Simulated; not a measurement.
# Li3Sb: frozen-core PAW against all-electron methods

```
CELL_PARAMETERS angstrom
0.00000 3.27950 3.27950
3.27950 0.00000 3.27950
3.27950 3.27950 0.00000
ATOMIC_POSITIONS crystal
Li 0.50000 0.50000 0.50000
Li 0.25000 0.25000 0.25000
Li 0.75000 0.75000 0.75000
Sb 0.00000 0.00000 0.00000
```

Atom numbers follow the list: Li1, Li2, Li3, Sb4.

The cell comes from COD entry 1011380, which wasn't checked; take it as a given geometry. It is an old determination, and later ones may differ.

No spin–orbit coupling, which matters for the heavy atoms here.

Levels of theory: DFT, LDA, PAW with the program's default frozen-core files, scalar-relativistic; DFT, LDA, all-electron LAPW, scalar-relativistic.

For PAW: a Γ-centred 11×11×11 k mesh, Fermi–Dirac smearing of 0.08 eV, cutoff 420 eV, no spin polarisation; the PAW files were made with PBE, and the program remakes their frozen cores for this functional. LAPW targets a basis error of 0.5 meV/atom. The runs share mesh, smearing and spin set-up. Plane-wave (PAW) pressures include the program's estimate of the Pulay term.

Stress and pressure are positive in compression.

Levels count from the top of the valence band.

PAW results:

```csv
quantity,PAW
pressure (GPa),-2.61
band gap (eV),0.729
highest filled level at U (eV),-1.769
lowest empty level at U (eV),1.517
highest filled level at X (eV),-2.144
lowest empty level at X (eV),0.729
highest filled level at Γ (eV),-0.007
lowest empty level at Γ (eV),2.202
```

Problem. What does LAPW (all electrons) give for the same quantities?

Solution. 
```json
{"quantity": "pressure (GPa)", "LAPW": "-2.59"}
{"quantity": "band gap (eV)", "LAPW": "0.729"}
{"quantity": "highest filled level at U (eV)", "LAPW": "-1.769"}
{"quantity": "lowest empty level at U (eV)", "LAPW": "1.517"}
{"quantity": "highest filled level at X (eV)", "LAPW": "-2.144"}
{"quantity": "lowest empty level at X (eV)", "LAPW": "0.729"}
{"quantity": "highest filled level at Γ (eV)", "LAPW": "-0.007"}
{"quantity": "lowest empty level at Γ (eV)", "LAPW": "2.204"}
```

Run times: of two timed runs behind this (inputs of 4 atoms), the shorter needed 12 s of wall time and the longer 20 s, on one thread of Intel Xeon 6975P-C (Granite Rapids). Launch command: `dft run input.yaml --threads 1 --pin off --max-ram 4096MiB --backend cpu --events-out ev --progress --plain --runs-dir out`. The hosts were shared, so the times are rough. The program was a development build.
